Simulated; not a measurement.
# Ga (I4/mmm): further runs, part 2 of 2

The steps go on from the part before.

## Step 3: Relaxation of cell and atoms, PBEsol, target pressure 20 GPa, at which the enthalpy is minimised

input.yaml reads:

```yaml
crystal:
  lattice:
    - [-1.3843987196, 1.3843987196, 2.3112238365]
    - [1.3843987196, -1.3843987196, 2.3112238365]
    - [1.3843987196, 1.3843987196, -2.3112238365]
  atoms:
    - { symbol: Ga, position: [0.0, 0.0, 0.0] }
hamiltonian:
  xc: pbesol
  pseudopotentials: { kind: paw }
kpoints:
  mp_grid: { grid: [13, 13, 13] }
scf:
  occupations: { method: fermi_dirac, width: 0.05 }
output:
  forces: true
  stress: true
  eigenvalues: true
relax:
  f_tol: 0.01
  max_steps: 40
  cell: { stress_tol: 0.05, p_target: 20.0 }
```

Potentials or basis: built-in PAW.

Command:

```console
$ dft run input.yaml --threads 2 --pin off --max-ram 5632MiB --backend cpu --events-out ev --progress --plain --runs-dir out
```

Log:

```text
Warning: RAYON_NUM_THREADS=2 ignored (pool sized by the plan → 2); use --threads N
Engine: dft, aarch64-unknown-linux-gnu
Pseudopotentials: kind: paw
Pseudopotential: Ga, paw, valence charge 13, recommended cutoff 420 eV (normal), Ga.paw
Functional definition: PBEsol
  exchange = pbesol_x
  correlation = pbesol_c
Crystal: 1 atoms, lattice volume = 17.718 Å³
Basis set: ecut = 420 eV, 331 PW (Γ), exchange–correlation on 48×48×48 points (8 copies of the dense FFT grid, shifted against one another)
Bands: 11, of which v1, the nominal top of the filled ones, is band 7 counted from 1 (6 counted from 0)
Symmetry: 16 space group operations
Space group: I4/mmm (ITA 139), of the structure as read, at distance tolerance 2.6e-5 Å
k-points: 196 of 2197
Non-local potential: Ga, projectors of the file, l = 0: 2, l = 1: 2, l = 2: 3, l = 3: 1
PAW form: soft (Blöchl's): semilocal exchange-correlation on the pseudo side does not see the compensation charge
PAW frozen core: Ga, regenerated for the run's functional, and the local potential with it (the file was generated under x = pbe(κ = 0.804, μ = 0.2195149727645171), c = pbe(β = 0.06672455060314922))
PAW one-centre angular grid: Ga, 590 points (default); XC on 64 Gauss nodes
Initial density: superposition of atomic densities (neutral atoms: chi_scale 0, normalization atom), corrected by the library's trained network
Initial wavefunctions: pseudopotential atomic-orbital guess
Functional: x = pbesol(κ = 0.804, μ = 0.12345679012345678), c = pbesol(β = 0.046)
SCF iter   1: F=—  HF=-3743.188117 eV  |F-HF|=—  |Δ(HF+E_count)|=         —  Δρ=1.73e-3  dr2=4.23e-4  ethr=1.77e-3  ⟨swp⟩=5.2  Hψ=12841  notcnv=0
preconditioner: auto → none  [metal: Δε(μ)=0.060 eV  Ē_g=21.924 eV  σ=0.050 eV  W_gap=0.29  n_scr=0 (ndim 8)  ℏωp=31.8 eV  f_vac=0.000  D(μ)=0.33/eV (n_scr^D=0)]
SCF iter   2: F=—  HF=-3743.187550 eV  |F-HF|=—  |Δ(HF+E_count)|=   5.68e-4  Δρ=4.67e-4  dr2=2.73e-5  ethr=3.26e-6  ⟨swp⟩=2.0  Hψ=5159  notcnv=0  defer=7
SCF iter   3: F=—  HF=-3743.187555 eV  |F-HF|=—  |Δ(HF+E_count)|=   5.11e-6  Δρ=2.23e-4  dr2=5.75e-6  ethr=2.10e-7  ⟨swp⟩=1.0  Hψ=2079  notcnv=0  defer=7
iter 4 did not close the SCF: its close was put off for the readings that it lacked (scf_convergence_deferred on its scf_iter line)
SCF iter   4: F=-3743.187558 eV  HF=-3743.187558 eV  |F-HF|=3.03e-8  |Δ(HF+E_count)|=   2.94e-6  Δρ=1.45e-5  dr2=2.86e-8  ethr=4.42e-8  ⟨swp⟩=2.0  Hψ=2344  notcnv=0  defer=7
iter 5 did not close the SCF: its close was put off for the readings that it lacked (scf_convergence_deferred on its scf_iter line)
SCF iter   5: F=-3743.187558 eV  HF=-3743.187558 eV  |F-HF|=1.68e-8  |Δ(HF+E_count)|=   2.52e-9  Δρ=9.95e-6  dr2=8.98e-9  ethr=2.20e-10  ⟨swp⟩=2.0  Hψ=3351  notcnv=0  defer=7
SCF iter   6: F=-3743.187558 eV  HF=-3743.187558 eV  |F-HF|=2.02e-9  |Δ(HF+E_count)|=   5.58e-9  Δρ=3.45e-6  dr2=1.10e-9  ethr=6.91e-11  ⟨swp⟩=2.9  Hψ=7829  notcnv=0
SCF 1 converged in 6 iterations: F = -3743.187558 eV  dr2 = 1.10e-9
relax step   1: F+E_penalty+E_count = -3743.18755763 eV  Δ(F+E_penalty+E_count) = +0.000e0 eV  max|allowed force component| = 0.000e0 eV/Å  Δτ_max = 0.0000 Å  P = -0.317 GPa  Ω = 17.718 Å³  (6 SCF iters, dr2 threshold 1.00e-7 eV, accepted)
[... 62 lines left out ...]
SCF converged after 6 iterations
Free energy (F): -3743.024451 eV
Harris-Foulkes:  -3743.024451 eV  (|F-HF|=9.09e-13)
Internal energy: -3743.023298 eV  (E = F + TS)
E sigma→0 (E₀):  -3743.023874 eV
Entropy (-TS):   -0.001153 eV (-1.153 meV/atom)
Fermi energy:    13.800354 eV
--- Per-component energies (eV) ---
  E_band       = 11.392937
  E_kinetic    = 118.241203
  E_local      = -1585.546580  (includes V_loc(G=0)·N_el)
  E_nonlocal   = 423.807870
  E_hartree    = 760.681875
  E_xc         = -70.732322
  E_vxc        = -60.833442  (∫ρ·V_xc dr)
  E_paw        = -1946.252633  (= ΣΔE_a)
  E_vpaw       = -405.639736  (= ΣTr[D̂ρ^β])
  E_aug_tail   = -0.000130  (compensation charges beyond the density's cutoff)
  E_ewald      = -1444.085558
  E_core_change = 0.862978  (= ΣΔE_core)
  E_smearing   = -0.001153  (= −TS)
  E_closure    = 0.000000  (closes the sum)
  Σ components = -3743.024451   (vs F -3743.024451, Δ=0.00e0)
--- Forces (eV/Å), atoms counted from 1 ---
  atom   1  Ga    -0.00000000     0.00000000    -0.00000000
  max |Σ_I F_I| component: 9.24e-32 eV/Å
--- Stress (GPa, compression-positive) ---
       19.984269       0.000000       0.000000
        0.000000      19.984269      -0.000000
       -0.000000       0.000000      19.956854
  P = ⅓ Tr σ = 19.9751 GPa (199.751 kbar)
--- Band table (eV; the first three rows and the last of 196) ---
  k-point 0: bands = ["-1.6754", "-1.4397", "-1.4397", "-1.4159", "-1.1784", "0.3356", "29.1984", "29.1984", "29.4205", "31.3208", "31.9374"]
  k-point 1: bands = ["-1.6388", "-1.4621", "-1.4250", "-1.4026", "-1.1988", "0.6033", "27.0903", "27.5813", "28.3567", "29.1206", "33.9431"]
  k-point 2: bands = ["-1.5344", "-1.5245", "-1.3853", "-1.3827", "-1.2525", "1.4222", "24.4261", "25.0687", "26.7238", "26.8981", "32.5106"]
  k-point 195: bands = ["-1.8920", "-1.7925", "-1.0952", "-1.0927", "-1.0706", "9.1064", "9.8924", "19.5251", "21.4971", "25.2860", "27.6832"]
--- Relaxed structure (6 steps of the walk, 6 accepted, 1 SCFs on fresh bases) ---
  F+E_penalty+E_count = -3743.02445074 eV   max|allowed force component| = 0.000e0 eV/Å   (the final SCF, on the basis selected at the relaxed cell)
  cell:  # Å, volume = 14.3929 Å³
    - [-1.3084174955483518, 1.3084174955483518, 2.1018146016864443]
    - [1.3084174955483518, -1.3084174955483518, 2.1018146016864443]
    - [1.3084174955483518, 1.3084174955483518, -2.1018146016864443]
  atoms:
    - { symbol: Ga, position: [0.0, 0.0, 0.0] }
```

Run time: 8.1 s. Hardware: 2 threads of Arm Neoverse V2, shared host; peak memory 0.32 GiB.

Results:

```
Free energy                                            : -3743.0245 eV
Relaxed volume                                         : 14.39 Å³/atom
Relaxed cell                                           : a = 2.800 Å, b = 2.800 Å, c = 2.800 Å, α = 124.29°, β = 124.29°, γ = 82.72°
Space group after relaxing (to 0.05 Å)                 : I4/mmm (No. 139)
Energy change on relaxing (the enthalpy is what falls) : +163.1 meV/atom
Ionic steps                                            : 7
Pressure after relaxing                                : 20.0 GPa
Band gap on the k mesh                                 : none (metal or under the smearing width)
```

Step by step:
```tsv
step	energy change (eV)	largest force (eV/Å)	volume (Å³)
1	0.0000	0.0000	17.72
2	0.0631	0.0000	15.49
3	0.1989	0.0000	14.12
4	0.1583	0.0000	14.42
5	0.1619	0.0000	14.39
6	0.1621	0.0000	14.39
7	0.1631	0.0000	14.39
```

Final structure:
```
Ga
1.0
    -1.30842    1.30842    2.10181
     1.30842   -1.30842    2.10181
     1.30842    1.30842   -2.10181
Ga
1
Direct
  0.00000 0.00000 0.00000
```

Caveat: the volume moved by over 15 %; the plane-wave basis is chosen anew once the cell has moved, so the energies of steps on either side of that aren't comparable; the PAW data sets come from PBE, with cores solved anew for the run's functional, which leaves a small shift of forces and pressure.

## Step 4: Relaxation of cell and atoms, PBEsol, target pressure 30 GPa, at which the enthalpy is minimised

input.yaml: that of step 3 with these lines changed.

```diff
@@ -18,2 +18,6 @@
   eigenvalues: true
+  write_density: true
+  write_potential: true
+  elf: true
+  volumetric_format: npy
 relax:
@@ -21,2 +25,2 @@
   max_steps: 40
-  cell: { stress_tol: 0.05, p_target: 20.0 }
+  cell: { stress_tol: 0.05, p_target: 30.0 }
```

Potentials or basis: built-in PAW.

Command:

```console
$ dft run input.yaml --threads 2 --pin off --max-ram 5632MiB --backend cpu --events-out ev --progress --plain --runs-dir out
```

Log:

```text
Warning: RAYON_NUM_THREADS=2 ignored (pool sized by the plan → 2); use --threads N
[... 6 set-up lines as earlier in the session ...]
Crystal: 1 atoms, lattice volume = 17.718 Å³
Basis set: ecut = 420 eV, 331 PW (Γ), exchange–correlation on 48×48×48 points (8 copies of the dense FFT grid, shifted against one another)
Bands: 11, of which v1, the nominal top of the filled ones, is band 7 counted from 1 (6 counted from 0)
[... 2 set-up lines as earlier in the session ...]
k-points: 196 of 2197
[... 3 set-up lines as earlier in the session ...]
[... 101 lines left out ...]
  Σ components = -3742.896872   (vs F -3742.896872, Δ=0.00e0)
--- Forces (eV/Å), atoms counted from 1 ---
  atom   1  Ga     0.00000000    -0.00000000     0.00000000
  max |Σ_I F_I| component: 2.47e-32 eV/Å
--- Stress (GPa, compression-positive) ---
       29.963848       0.000000       0.000000
        0.000000      29.963848       0.000000
        0.000000      -0.000000      29.976207
  P = ⅓ Tr σ = 29.9680 GPa (299.680 kbar)
--- Band table (eV; the first three rows and the last of 196) ---
  k-point 0: bands = ["-0.7564", "-0.4948", "-0.4948", "-0.4585", "-0.1969", "0.8108", "31.0480", "31.0480", "31.3551", "32.7016", "33.6436"]
  k-point 1: bands = ["-0.7154", "-0.5210", "-0.4779", "-0.4434", "-0.2209", "1.0900", "28.7856", "29.2861", "30.1764", "30.5322", "35.9143"]
  k-point 2: bands = ["-0.5983", "-0.5934", "-0.4291", "-0.4289", "-0.2827", "1.9483", "25.9963", "26.6125", "28.2657", "28.5136", "34.1632"]
  k-point 195: bands = ["-1.0127", "-0.9127", "-0.0979", "-0.0973", "-0.0684", "9.8713", "11.0325", "20.7609", "22.8106", "26.6951", "29.2969"]
--- Relaxed structure (6 steps of the walk, 6 accepted, 1 SCFs on fresh bases) ---
  F+E_penalty+E_count = -3742.89687206 eV   max|allowed force component| = 0.000e0 eV/Å   (the final SCF, on the basis selected at the relaxed cell)
  cell:  # Å, volume = 13.5659 Å³
    - [-1.2842099492208496, 1.2842099492208496, 2.05643902545436]
    - [1.2842099492208496, -1.2842099492208496, 2.05643902545436]
    - [1.2842099492208496, 1.2842099492208496, -2.05643902545436]
  atoms:
    - { symbol: Ga, position: [0.0, 0.0, 0.0] }
```

rho_z.tsv:

```text
# z_ang	rho[e/angstrom^3]
# format = dft-planar-average/11
# lattice	-1.284209949	1.284209949	2.056439025
# lattice	1.284209949	-1.284209949	2.056439025
# lattice	1.284209949	1.284209949	-2.056439025
# sites	1
# site	31	0.000000000	0.000000000	0.000000000
0.000000	2.382583e0
0.137180	2.210758e0
0.274360	1.782341e0
0.411540	1.286155e0
0.548720	8.769525e-1
0.685900	6.076663e-1
[... 12 lines left out ...]
2.469239	1.782341e0
2.606418	2.210758e0
```

v_z.tsv:

```text
# z_ang	v_es[eV]	v_tot[eV]
# format = dft-planar-average/11
# xc	pbesol
# density_cutoff_ev	1680
# datasets	Ga=:simpson_from_first_knot:soft:shift=-1252651
# lattice	-1.284209949	1.284209949	2.056439025
# lattice	1.284209949	-1.284209949	2.056439025
# lattice	1.284209949	1.284209949	-2.056439025
# sites	1
# site	31	0.000000000	0.000000000	0.000000000
0.000000	5.478430e0	-7.134388e0
0.137180	5.553845e0	-7.024856e0
0.274360	5.779512e0	-6.697004e0
0.411540	6.151832e0	-6.157016e0
0.548720	6.663604e0	-5.420659e0
0.685900	7.303016e0	-4.516782e0
[... 12 lines left out ...]
2.469239	5.779512e0	-6.697004e0
2.606418	5.553845e0	-7.024856e0
```

Wall time 8.6 s (2 threads of Arm Neoverse V2, shared host); peak memory 0.33 GiB.

What came out:

| Item | Value |
| --- | --- |
| Free energy | -3742.8969 eV |
| Relaxed volume | 13.57 Å³/atom |
| Relaxed cell | a = 2.744 Å, b = 2.744 Å, c = 2.744 Å, α = 124.18°, β = 124.18°, γ = 82.90° |
| Space group after relaxing (to 0.05 Å) | I4/mmm (No. 139) |
| Energy change on relaxing (the enthalpy is what falls) | +290.7 meV/atom |
| Ionic steps | 7 |
| Pressure after relaxing | 30.0 GPa |
| Band gap on the k mesh | none (metal or under the smearing width) |

The path:
```
step  energy change (eV)  largest force (eV/Å)  volume (Å³)
   1              0.0000                0.0000        17.72
   2              0.0696                0.0000        15.40
   3              0.2712                0.0000        13.68
   4              0.3023                0.0000        13.50
   5              0.2885                0.0000        13.57
   6              0.2896                0.0000        13.57
   7              0.2907                0.0000        13.57
```

Final structure:
```
Ga
1.0
    -1.28421    1.28421    2.05644
     1.28421   -1.28421    2.05644
     1.28421    1.28421   -2.05644
Ga
1
Direct
  0.00000 0.00000 0.00000
```

Caveat: the volume moved by over 15 %; the plane-wave basis is chosen anew once the cell has moved, so the energies of steps on either side of that aren't comparable; the PAW data sets come from PBE, with cores solved anew for the run's functional, which leaves a small shift of forces and pressure.

## Step 5: Overview

```tsv
cell	target pressure (GPa)	gap on the mesh (eV)	pressure (GPa)
relaxed to 10 GPa	10	none	10.0
relaxed to 20 GPa	20	none	20.0
relaxed to 30 GPa	30	none	30.0
```

Alike in all rows: task relaxation of cell and atoms; level PBEsol; potentials or basis built-in PAW; no spin polarisation; k mesh 13 × 13 × 13; cutoff (eV) 420; smearing fermi-dirac 0.05 eV.

Caveats: the plane-wave basis is chosen anew once the cell has moved, so the energies of steps on either side of that aren't comparable; the PAW data sets come from PBE, with cores solved anew for the run's functional, which leaves a small shift of forces and pressure; the volume moved by over 15 % (some runs).

Total energies depend on the potentials used, so only differences within one code and one set of settings carry meaning.
